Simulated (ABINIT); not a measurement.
Mg5Se:

```
CELL_PARAMETERS angstrom
5.42047 -1.72051 0.00000
5.42047 1.72051 0.00000
-2.39049 0.00000 7.55143
ATOMIC_POSITIONS crystal
Se 0.58323 0.58323 0.70353
Mg 0.27959 0.27959 0.67299
Mg 0.95013 0.95013 0.45440
Mg 0.65687 0.65687 0.29167
Mg 0.33964 0.33964 0.10467
Mg 0.02386 0.02386 0.93941
```

The cell comes from a database or a generator and needn't be the stable form of this composition.

Base run:

| Item | Value |
| --- | --- |
| Program | ABINIT 10.8.3 (patched build) |
| Functional | PBE |
| Potentials or basis | JTH PAW PBE v2.0 |
| Cutoff | 517 eV |
| k mesh | 8 × 8 × 4 |
| Occupations | fermi-dirac, width 0.05 eV |
| Spin | no spin polarisation |

Its results: band gap on the k mesh none (metal or under the smearing width); pressure -0.3 GPa; largest force 0.055 eV/Å.

Problem. The run is repeated on the same cell with these changes: functional from PBE to PBEsol. What comes out?

Solution. Band gap on the k mesh none (metal or under the smearing width); pressure -1.3 GPa; largest force 0.114 eV/Å.

PBEsol binds more tightly than PBE, so the same cell stands under less pressure.

Caveats: the PAW data sets were made with another functional, which shifts forces and pressure a little (some runs).

Wall-clock times with 6 atoms in the input: PBE band structure, 90 s; PBEsol band structure, 91 s. They ran on 4 MPI ranks of AMD EPYC 9R45 (Zen 5). Launch command: `mpirun --bind-to none -np 4 abinit run.abi > log 2>&1`. This isn't a like-for-like benchmark. The hosts were shared with other jobs, which can slow a run.
